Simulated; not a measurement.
# ¹⁷O nuclear quadrupole resonance in TeH2O4

Cell: a Materials Project structure (computed, not necessarily an observed phase), taken as it stands.

```cif
data_TeH2O4
_symmetry_space_group_name_H-M 'P2_1/c'
_symmetry_Int_Tables_number 14
_cell_length_a 5.8950
_cell_length_b 4.8531
_cell_length_c 5.2249
_cell_angle_alpha 90.000
_cell_angle_beta 116.148
_cell_angle_gamma 90.000
loop_
_atom_site_label
_atom_site_type_symbol
_atom_site_symmetry_multiplicity
_atom_site_Wyckoff_symbol
_atom_site_fract_x
_atom_site_fract_y
_atom_site_fract_z
Te Te 2 a 0.0000 0.5000 0.5000
H H 4 e 0.6084 0.2597 0.1980
O7 O 4 e 0.6634 0.3650 0.3760
O11 O 4 e 0.1107 0.1867 0.3585
```

One atom of each set is listed.

Method: Kohn–Sham DFT, PBE, plane waves and PAW, scalar-relativistic, 420 eV cutoff, Γ-centred 4×4×5 k-points, Fermi–Dirac smearing 0.02 eV.

¹⁷O: I = 5/2, Q = -25.58 mb (year-2017 value). Static lattice, zero field.

(1) Predict the zero-field ¹⁷O lines of each site.

## Answers

(1) For I = 5/2 and η = 0 the lines are 3|C_Q|/20 and twice that; η pulls their ratio below 2. At large η the states mix, and weaker lines appear at sums of the main ones; lines under 5 % of the strongest are left out.

```
site  atoms  V_zz (10²¹ V/m²)  C_Q (MHz)     η  line frequencies (MHz)
  O7      4            -13.83       8.55  0.80        1.97, 2.34, 4.31
 O11      4             15.04      -9.30  0.54              1.78, 2.65
```

At O11 V_zz runs parallel to the line that joins its two neighbours (within 1°).

At this cell the PBE pressure is 9 GPa, so with PBE the cell would grow if it were relaxed. The entry's cell may itself be off. The largest force is 0.6 eV/Å, so the atoms aren't at the calculated equilibrium and relaxing them would move these values. Without spin–orbit coupling the gradients at and beside Te can be off by some per cent, at some sites by more.

The run behind this (14 atoms in its input) took 18 s on one thread of Arm Neoverse V2. Command: `dft run input.yaml --threads 1 --pin off --max-ram 2560MiB --backend cpu --events-out ev --progress --plain --runs-dir out`. The host was shared, and the program was a development build.
